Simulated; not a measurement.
## Collinear states of CaTiO₃

Theory: DFT r2SCAN, scalar-relativistic, plane waves, PAW.

```yaml
crystal:
  lattice:
    - [2.65100, -2.68300, 0.00000]
    - [2.65100, 2.68300, 0.00000]
    - [0.00000, 0.00000, 3.77700]
  atoms:
    - { symbol: Ca, position: [0.50000, 0.50000, 0.00000] }
    - { symbol: Ti, position: [0.00000, 0.00000, 0.50000] }
    - { symbol: O, position: [0.00000, 0.00000, 0.00000] }
    - { symbol: O, position: [0.00000, 0.50000, 0.50000] }
    - { symbol: O, position: [0.50000, 0.00000, 0.50000] }
```

The plane-wave cutoff is 500 eV and the Γ-centred k-mesh is 8×8×8. The occupation rule is Gaussian smearing, 0.02 eV and the list of starting moments (μB, in atom order) is 0 2.5 0 0 0. The check for lower electronic states after the SCF is asked for but not made.

All runs keep this geometry, which isn't relaxed for the lowest state (largest force there 0.000 eV/Å, pressure 13.8 GPa) and needn't be a stable compound; relaxing each order can shift differences of a few meV. Site moments are spin moments in atom-centred spheres that scale with the neighbour distance. The states are those that the runs reached from these starts; a lower one can exist. No antiferromagnetic start is among these.

```tsv
start	ends	energy above lowest (meV/atom)	site moments (μB)	gap on mesh (eV)	P (GPa)
no spin	non-magnetic	0.00	none over 0.05	2.42	13.8
large parallel starting moments	non-magnetic	0.00	none over 0.05	2.42	13.8
```

Symmetry holds off the tilts and polar distortions that many cubic perovskites undergo.

Cost: 2 runs of about 1.3 core-minutes in all, on Arm Neoverse V2 (shared hosts).